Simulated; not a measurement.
ZrHg (P4/mmm); total moment held at 0.3 μB.

```yaml
crystal:
  lattice:
    - [3.14700, 0.00000, 0.00000]
    - [0.00000, 3.14700, 0.00000]
    - [0.00000, 0.00000, 4.17000]
  atoms:
    - { symbol: Zr, position: [0.50000, 0.50000, 0.50000] }
    - { symbol: Hg, position: [0.00000, 0.00000, 0.00000] }
```

The geometry is a structure as deposited in COD, held fixed and not relaxed.

Settings: PBE, 10×10×8 k mesh, Fermi–Dirac smearing of 0.05 eV. PAW means the program on its default frozen-core files. Site moments are integrated in spheres about the atoms. Start moments (μB): Zr1 0.3.

Iteration by iteration:

| iteration | Harris–Foulkes energy less the last (meV) | density residual (eV) | M (μB) | ∫|m| (μB) |
| --- | --- | --- | --- | --- |
| 1 | -889.503 | 3.6e+00 | 0.3000 | 0.3000 |
| 2 | -407.575 | 1.6e+00 | 0.3000 | 0.3000 |
| 3 | -20.555 | 8.5e-02 | 0.3000 | 0.3000 |
| 4 | -0.983 | 3.8e-03 | 0.3000 | 0.3000 |
| 5 | -0.090 | 3.7e-04 | 0.3000 | 0.3000 |
| 6 | -0.007 | 1.8e-05 | 0.3000 | 0.3000 |
| 7 | 0.000 | 1.3e-06 | 0.3000 | 0.3000 |
| 8 | 0.000 | 1.7e-08 | 0.3000 | 0.3000 |
| 9 | 0.000 | 6.4e-10 | 0.3000 | 0.3000 |
| 10 | 0.000 | 3.2e-11 | 0.3000 | 0.3000 |

Site moments (μB): Zr1 0.17, Hg2 0.03. Cell moment 0.30 μB.

The runs typed with the search for lower states off end where their start leads. Spin–orbit coupling is left out although heavy atoms are present. None of this fixes the real material's magnetic order: only patterns that fit the cell were computed, at zero temperature, with a functional that can overstate moments.

Run time: the run behind this (2 atoms in its input) took 12 s of wall time on one thread of Arm Neoverse V1, with a peak memory of 0.41 GiB. Command: `dft run input.yaml --threads 1 --pin off --max-ram 3072MiB --backend cpu --events-out ev --progress --plain --runs-dir out`. The host was shared, and the program was a development build.
